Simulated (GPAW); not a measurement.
Crystal: TiRu.

```
CELL_PARAMETERS angstrom
3.06700 0.00000 0.00000
0.00000 3.06700 0.00000
0.00000 0.00000 3.06700
ATOMIC_POSITIONS crystal
Ru 0.00000 0.00000 0.00000
Ti 0.50000 0.50000 0.50000
```

| Quantity | Value |
| --- | --- |
| Program | GPAW 26.7.0 |
| Task | single point |
| Functional | PBE |
| Potentials or basis | GPAW PAW data sets (gpaw-data 1.2.1) |
| Cutoff | 600 eV |
| Basis | pw |
| k mesh | 9 × 9 × 9 |
| Occupations | fermi-dirac, width 0.05 eV |
| Spin | no spin polarisation |

On this cell: pressure 3.1 GPa; largest force zero by symmetry; band gap on the k mesh none (metal or under the smearing width).

The same run follows on a disturbed copy (atoms moved at random, drawn with an rms of 0.05 Å):

```
CELL_PARAMETERS angstrom
3.06700 0.00000 0.00000
0.00000 3.06700 0.00000
0.00000 0.00000 3.06700
ATOMIC_POSITIONS crystal
Ru 0.98880 0.01720 0.99816
Ti 0.48661 0.48648 0.50105
```

Problem. What does the disturbed cell give?

Solution. The energy (extrapolated to zero smearing) moves by +13.4 meV/atom; pressure 3.7 GPa; largest force 0.574 eV/Å; band gap on the k mesh none (metal or under the smearing width).

Forces in eV/Å, atoms in the order of the input:
```
Ru  -0.041 -0.570  0.054
Ti   0.041  0.570 -0.054
```

Stress tensor (GPa, compression positive):
```
 3.76  0.03  0.00
 0.03  3.48 -0.04
 0.00 -0.04  3.76
```

Cost: of two timed runs behind this (PBE single point; inputs of 2 atoms), the shorter needed 34 s of wall time and the longer 5.2 min, on one thread of Arm Neoverse N1. The hosts were shared with other jobs, which can slow a run.
